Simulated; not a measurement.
# MgF2: where the heat goes in a short trajectory

Theory: DFT PBEsol, scalar-relativistic, plane waves, PAW. The runs took a 420 eV cutoff, a shifted (0.5, 0.5, 0.5 steps) 2×2×2 mesh and Fermi–Dirac smearing (0.16 eV). The mesh is coarse. No spin polarisation.

18 atoms start on the lattice sites below (V = 216.2 Å³, 1.06 times the source cell's; static pressure -7.74 GPa, largest force component 0.18 eV/Å) with velocities drawn for 1800 K; Langevin thermostat aiming at the same temperature, at which the real crystal may have melted, fixed cell, 60 steps of 2 fs.

```
Mg F
1.0
     4.73506    0.00000   -3.15298
     0.00000    4.82782   -3.15298
     4.73506    4.82782    3.15298
Mg F
6 12
Cartesian
  2.3675 2.4139 1.5765
  7.1026 7.2417 -1.5765
  2.3675 2.4139 -1.5765
  0.0000 0.0000 0.0000
  4.7351 4.8278 -3.1530
  4.7351 4.8278 0.0000
  3.7210 5.6959 -1.5765
  8.4560 5.6959 -1.5765
  3.7210 0.8681 -1.5765
  5.7492 3.9597 -1.5765
  5.7492 8.7875 -1.5765
  1.0141 3.9597 -1.5765
  1.3534 1.5458 0.0000
  6.0885 6.3736 -3.1530
  6.0885 6.3736 0.0000
  3.3816 3.2820 0.0000
  8.1167 8.1098 -3.1530
  3.3816 3.2820 -3.1530
```

```
t (fs) T (K) kinetic energy (meV/atom) potential energy over the first frame (meV/atom) P with the kinetic part (GPa)
   0.0   1700                      219.7                                               0.0                          -5.78
   8.0   1318                      170.4                                              33.6                          -4.99
  16.0    919                      118.7                                              86.6                          -3.72
  24.0    985                      127.3                                             113.0                          -2.90
  32.0   1214                      156.9                                             149.6                          -1.58
  40.0   1190                      153.8                                             174.5                          -0.63
  48.0   1252                      161.8                                             191.2                          -0.13
  56.0   1432                      185.0                                             190.3                          -0.50
  64.0   1753                      226.6                                             166.6                          -1.64
  72.0   1939                      250.7                                             159.2                          -2.21
  80.0   1899                      245.5                                             197.8                          -0.77
  88.0   1640                      212.0                                             235.5                           0.17
  96.0   1966                      254.1                                             232.5                          -1.31
 104.0   1689                      218.3                                             249.9                          -2.82
 112.0   1550                      200.4                                             312.9                          -1.55
 120.0   1864                      241.0                                             292.9                          -1.51
```

T counts 3N degrees of freedom. Means over every step of the second half, not only the rows shown: T = 1755 K, kinetic energy 226.9 meV/atom, potential energy 228.6 meV/atom, P = -1.42 GPa.

Question: Does the potential energy follow equipartition for harmonic vibrations?

Answer: In a harmonic crystal each vibration holds as much potential as kinetic energy on average; T is counted on all 3N degrees of freedom here, and the thermostat also drives the centre of mass, which has no potential energy, so the share is (N − 1)/N of the kinetic energy, 214.3 meV/atom. The run has 228.6, a ratio of 1.07. That is near one, as for a crystal vibrating about its sites. So short a run gives a rough mean.

Question: Split the rise of pressure into the kinetic part and the rest. Can a thermal Grüneisen parameter be estimated?

Answer: The program counts the kinetic part as N k_B T/V = 2.02 GPa. The pressure lies 6.31 GPa over the static one in all, so the forces add 4.30 GPa. For a harmonic mode with ω ∝ V^(−γ) and an amplitude that scales with the cell, the forces add (2γ − 2/3)U/V, which needs no equipartition; when U equals the kinetic energy K, this and the kinetic part 2K/(3V) sum to the Mie–Grüneisen γE_th/V. With U = N × 228.6 meV, γ = 1/3 + V ΔP_forces/(2U) = 1.04, for harmonic vibrations a mean over the modes weighted by their potential energy, for uniform scaling of the cell (in a layered or otherwise anisotropic crystal this differs from γ under hydrostatic pressure). Most solids fall between 1 and 3, and tetrahedral, framework and layered ones often lower; anharmonic motion and pressure swings in a cell of 18 atoms make this value uncertain by tenths or more.

Cost: 1 run of about 12 core-minutes (earlier runs that led there not counted), on Arm Neoverse N1 (shared hosts).